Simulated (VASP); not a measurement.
Runs of VASP 6.6.1 on Li4HN. Symmetry: I4_1/a, No. 88, tetragonal system. The conventional cell has a = 4.877 Å, b = 4.877 Å, c = 9.877 Å, α = 90.00°, β = 90.00°, γ = 90.00°. Around N (site symmetry -4) lie 8 Li at 2.02 to 2.07 Å. Li (site symmetry 1) is surrounded by 1 H at 1.95 Å and 2 N at 2.02 to 2.07 Å and 1 Li at 2.17 Å. H (site symmetry -4) is surrounded by 4 Li at 1.95 Å. 

```csv
task,level,potentials or basis,cell,k mesh,cutoff (eV),smearing,atoms held fixed (from 0),gap on the mesh (eV),pressure (GPa),largest force (eV/Å)
single point,PBE,"VASP PAW PBE potentials, release 64 (N_GW, Li_GW, H_GW)",as given,8 × 8 × 8,550,gaussian 0.05 eV,-,2.05,-0.1,0.07
single point,revPBE+D3,"VASP PAW PBE potentials, release 64 (N, Li_sv, H)",as given,8 × 8 × 8,520,fermi-dirac 0.1 eV,-,2.11,-,0.14
density of states,PW91+D3(BJ),"VASP PAW PBE potentials, release 64 (Li_sv, N, H)",as given,8 × 8 × 8,520,tetrahedron,-,(b),-,0.08
band structure,PBE+ULG,"VASP PAW PBE potentials, release 64 (N_GW, Li_sv_GW, H_GW)",as given,8 × 8 × 8,600,gaussian 0.05 eV,-,(a),-0.7,0.07
single point,PBE,"VASP PAW PBE potentials, release 64 (Li_GW, N_GW, H_GW)",as given,8 × 8 × 8,550,gaussian 0.05 eV,-,2.05,-0.1,0.07
relaxation of the atoms,AM05,"VASP PAW PBE potentials, release 64 (N, Li_sv, H)","atoms relaxed from: atoms moved at random, drawn with an rms of 0.15 Å",6 × 6 × 6,520,fermi-dirac 0.02 eV,[0],1.97,-,-
```

Alike in all rows: no spin polarisation.

Q: Estimate the missing entries.

A: (a) 2.07; (b) 2.10.

Caveats: the cutoff is under 1.25 times the usual one of these potentials, so pressure, stress and relaxed cells hold a basis-set (Pulay) error (some runs); the PAW data sets were made with another functional, which shifts forces and pressure a little (some runs).

A k mesh can miss the band edges.

The runs don't all hold the same shells in valence.

Run times: 6 timed runs behind this (inputs of 12 atoms) took 2.4 to 46 min of wall time each (median 5.4 min), on one MPI rank of Intel Xeon 6975P-C (Granite Rapids). Of these: PBE single point (2 runs), 2.4 to 2.5 min each; revPBE+D3 single point, 3.7 min; AM05 relaxation, 46 min. Launch command of the longest: `mpirun -np 1 vasp_std > vasp.out`. Each time covers all that its run computed. The hosts were shared, so the times are rough.
